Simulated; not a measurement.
# GaAs, space group P6_3mc: an optical spectrum

Program: the Python package of the program (0.2.0).

`run_optics.py`:
```python
# -*- coding: utf-8 -*-
"""Independent-particle optical spectrum of GaAs."""

import warnings

import dft as az
import numpy as np

warnings.simplefilter("ignore", az.DeckWarning)

lattice = az.Lattice.of(
    (3.99359, 0.0, 0.0),
    (-1.996795, 3.458551, 0.0),
    (0.0, 0.0, 6.586109),
)
sites = [
    ("Ga", (1 / 3, 2 / 3, 0.999984)),
    ("Ga", (2 / 3, 1 / 3, 0.499984)),
    ("As", (1 / 3, 2 / 3, 0.374016)),
    ("As", (2 / 3, 1 / 3, 0.874016)),
]
cell = az.Crystal(lattice=lattice)
for symbol, position in sites:
    cell = cell.atom(symbol, position)

calc = (
    cell.calculation()
    .functional("PBE")
    .kpoints(6, 6, 4, center="gamma")
    .occupations("Fixed")
    .optics(energy_step=0.05, nscf_kmesh=(12, 12, 4), broadening_width=0.2)
)
done = calc.run()
spectra = done.optics()
energy, filling = np.asarray(spectra.photon_energy_ev), spectra.band_filling
gapped = filling.kind == "insulating"
eps1 = np.asarray(filling.eps1 if gapped else filling.eps1_interband)[:3].mean(axis=0)
eps2 = np.asarray(filling.eps2 if gapped else filling.eps2_interband)[:3].mean(axis=0)
print("filling:", filling.kind, "- valid up to", round(spectra.valid_up_to_ev, 2), "eV,", spectra.n_bands, "bands")
top = min(10, spectra.valid_up_to_ev)
# mean of xx, yy and zz; between bands only where the bands are partly filled
print("E (eV)    eps1      eps2")
for e in np.arange(0.5, top + 0.01, 0.5):
    print(f"{e:5.1f} {np.interp(e, energy, eps1):9.3f} {np.interp(e, energy, eps2):9.3f}")
if gapped:
    print("eps_inf, bands beyond those summed included:", np.round(filling.eps_inf[:3], 3))
print("f-sum electrons:", np.round(filling.get("f_sum_n_eff"), 3))
```

```console
$ python run_optics.py
filling: insulating - valid up to 4.41 eV, 34 bands
E (eV)    eps1      eps2
  0.5    13.799     0.435
  1.0    13.944     1.536
  1.5    14.806     1.967
  2.0    17.753     4.009
  2.5    18.909     8.173
  3.0    18.099    15.283
  3.5    11.806    26.478
  4.0    -2.684    19.618
eps_inf, bands beyond those summed included: [13.525 13.525 13.699]
f-sum electrons: [13.771 13.771 14.013]
```

Reading the output:
- Averages over directions belong to no single polarisation, least of all in layered crystals.
- This cell is a computed structure, which may not be the phase found in nature.
- Independent-particle spectra on Kohn-Sham bands hold no excitons, and semilocal gaps are too small.
- Run time: 2.6 min on 1 thread of Arm Neoverse V2, with other jobs on the host, peak memory 0.86 GiB.
